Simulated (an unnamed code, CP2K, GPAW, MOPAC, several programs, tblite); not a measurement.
Sr₂SnO₄ (I4/mmm) from semi-empirical methods to plane-wave DFT

Sr₂SnO₄ (started from an entry of an open crystallographic database), relaxed with r2SCAN in the unnamed code, was computed with several methods. It is tetragonal, I4/mmm (No. 139); conventional cell a = 4.057 Å, c = 12.623 Å, 14.84 Å³ an atom. Around Sr lie 9 O at 2.40–2.88 Å; around Sn lie 6 O at 2.03–2.06 Å; around O lie 1 Sn at 2.06 Å and 5 Sr at 2.40–2.88 Å; around O lie 2 Sn at 2.03 Å and 4 Sr at 2.74 Å. (Simulation; spin polarisation is off.)

```
Sr Sn O
1.0
    -2.02841    2.02841    6.31126
     2.02841   -2.02841    6.31126
     2.02841    2.02841   -6.31126
Sr Sn O
2 1 4
Direct
  0.35368 0.35368 0.00000
  0.64632 0.64632 0.00000
  0.00000 0.00000 0.00000
  0.16332 0.16332 0.00000
  0.83668 0.83668 0.00000
  0.00000 0.50000 0.50000
  0.50000 0.00000 0.50000
```

Gaps and times are for a single point on this cell; volume and bulk modulus come from each method's own relaxation or energy curve at fixed shape, which is too stiff where a cell has free coordinates or axes. Times are rough, from shared hosts (Arm Neoverse V1), and each method has its own mesh and cell size. A double dagger marks a value from a curve with shape and coordinates held. PM6 (MOPAC) and GFN1-xTB (tblite): levels, charges or heat of formation failed a check of plausibility, so no values are given. PM6 (MOPAC), PM7 (MOPAC), GFN1-xTB (tblite) treat a cluster of cells at its zone centre, which samples few k points: where these miss a band edge, the gap comes out too large for that reason alone. Gaps from k meshes are read at a limited set of points (mesh, symmetry points, PBE's band edges), so each method's own least gap may be somewhat smaller. xTB and the PM methods were fitted mostly to molecules, and can miss a solid's gap by electronvolts. Minimal bases can be far off for gaps. GLLB-SC's gap includes the derivative discontinuity. d marks a direct gap, i an indirect one (no mark: not told apart), a dash a value that wasn't computed or didn't pass its checks.

| method | kind | gap (eV) | own volume (Å³/atom) | bulk modulus (GPa) | atoms computed | processor time |
| --- | --- | --- | --- | --- | --- | --- |
| PM7 (MOPAC) | semi-empirical | 8.94 | – | – | 56 | – |
| PM6 (MOPAC) | semi-empirical | – | – | – | 56 | – |
| light PBE (260 eV and a coarse mesh) | light plane-wave | 2.84 i | – | – | 7 | 2.7 s |
| GFN1-xTB (tblite) | tight binding | – | – | – | 56 | – |
| PBE | semilocal | 2.93 i | 15.31 | 117‡ | 7 | 18 s |
| r2SCAN | semilocal | 3.58 i | 14.84 | 135‡ | 7 | 37 s |
| PBE/SZV (CP2K) | small basis | 0.92 i | – | – | 7 | – |
| PBE/DZVP (CP2K) | small basis | 2.73 i | 15.56‡ | 110‡ | 7 | – |
| GLLB-SC (GPAW) | model potential | 5.40 | – | – | 7 | – |

Against r2SCAN (3.58 eV) and with closed or daggered gaps left aside, the nearest gap at the points sampled is that of PBE (-0.65 eV) and the farthest that of PM7 (MOPAC) (+5.36 eV). r2SCAN is only a yardstick of convenience: semilocal gaps usually lie below measured ones, which GLLB-SC and hybrids aim to mend.

Volumes against r2SCAN's: PBE +3.2 %.

Runs without a result: GFN2-xTB (tblite) (single point).

No spin-orbit coupling is included; it can move band edges with weight on the heavy atoms by tenths of an eV.
